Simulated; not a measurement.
## WN2: equation of state with PBEsol

WN2:

```xyz
3
Lattice="1.4450 0.8343 5.4667 -1.4450 0.8343 5.4667 0.0000 -1.6685 5.4667" Properties=species:S:1:pos:R:3 pbc="T T T"
W     0.0000    0.0000    0.0000
N     0.0000    0.0000   13.4972
N     0.0000    0.0000    2.9028
```

```json
{
 "Program": "unnamed code",
 "Task": "equation of state",
 "Functional": "PBEsol",
 "Potentials or basis": "all-electron LAPW, scalar-relativistic",
 "Basis error allowed": "0.002 eV/atom",
 "k mesh": "11 × 11 × 11",
 "Occupations": "fermi-dirac, width 0.05 eV",
 "Spin": "no spin polarisation"
}
```

The equilibrium volume is outside the volumes run.

Energy against volume, from the lowest point:
| volume (Å³/atom) | energy (meV/atom) |
| --- | --- |
| 12.390 | 0.00 |
| 12.653 | 31.84 |
| 12.917 | 67.50 |
| 13.180 | 106.61 |
| 13.444 | 148.77 |
| 13.708 | 193.64 |
| 13.971 | 240.88 |

All runs of the series together: 7.1 min on 2 threads of Intel(R) Xeon(R) Processor @ 2.50GHz (Skylake/Cascade Lake) (shared host).

Spin-orbit coupling is left out, which matters for the levels of W.
